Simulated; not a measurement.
# HfCo on a mismatched substrate

These are results of an electronic-structure code, DFT r2SCAN, scalar-relativistic, plane waves, PAW, not measurements. Run with 500 eV cutoff, 16×16×16 k-mesh, Gaussian smearing of 0.10 eV, collinear spin.

Starting point, cell and atoms relaxed:

```
Hf Co
1.0
     3.16834    0.00000    0.00000
     0.00000    3.16834    0.00000
     0.00000    0.00000    3.16834
Hf Co
1 1
Direct
  0.50000 0.50000 0.50000
  0.00000 0.00000 0.00000
```

The a-b plane is strained alike in both directions, as on a substrate, while c and the atoms relax within the symmetry that the strain leaves. Stress is positive in compression; energies are free energies at the smearing used, per atom. In a metal the modulus and the response of c depend on the k mesh and the smearing, and in simple metals such as Al they can be off by tens of per cent.

With moments and this functional the run may sit in a state above the lowest one. Spin-orbit coupling is left out, which matters for the bands and energies of heavy elements.

```json
{"strain (%)": "-2.0", "c (Å)": "3.2163", "σ in plane (GPa)": "6.26", "ΔE (meV/atom)": "12.52"}
{"strain (%)": "+0.0", "c (Å)": "3.1683", "σ in plane (GPa)": "0.17", "ΔE (meV/atom)": "0.00"}
{"strain (%)": "+2.0", "c (Å)": "3.1280", "σ in plane (GPa)": "-5.59", "ΔE (meV/atom)": "11.14"}
```

Question: Get the biaxial modulus twice, from the stresses and from the energies of the innermost pair.

Answer: From stress: M = −Δσ/Δε = (6.26 − (-5.59)) / 0.040 = 296 GPa. Two in-plane directions each store σε/2, so the energy density is Mε²: M = (mean ΔE)/(V ε²) = 11.83 meV / (15.903 Å³ × 0.020²) × 0.16022 GPa Å³/meV = 298 GPa. The two agree.

Question: How does c respond, and up to what thickness can a film with 1 % or 2 % misfit stay coherent on a thick substrate?

Answer: c answers with ε_c = −0.70 ε. In an isotropic solid that ratio is 2ν/(1 − ν), so ν = r/(2 + r) = 0.26. A film of thickness h stores Mε²h per area, 29.6 mJ/m² per nm at 1 %. The Matthews–Blakeslee balance for pure edge misfit dislocations, h = b/(8πf(1 + ν)) × (ln(h/b) + 1), with b taken as the in-plane vector a = 3.17 Å, solved by iteration, gives 3.4 nm at f = 1 % and 1.1 nm at 2 %. This is an isotropic estimate in which the moduli cancel; the real Burgers vector, glide system, anisotropy and slow kinetics can shift it by a factor of a few, mostly upward.

Wall times with 2 atoms in the input, where recorded: r2SCAN single point, 82 s; r2SCAN cell relaxation (2 runs), 9.2 to 9.7 min each. They ran on one thread of Arm Neoverse V1. Launch command: `dft run input.yaml --threads 1 --pin off --max-ram 2560MiB --backend cpu --events-out ev --progress --plain --runs-dir out`. The times give a sense of scale, and aren't a controlled comparison. The hosts were shared, and the program was a development build.
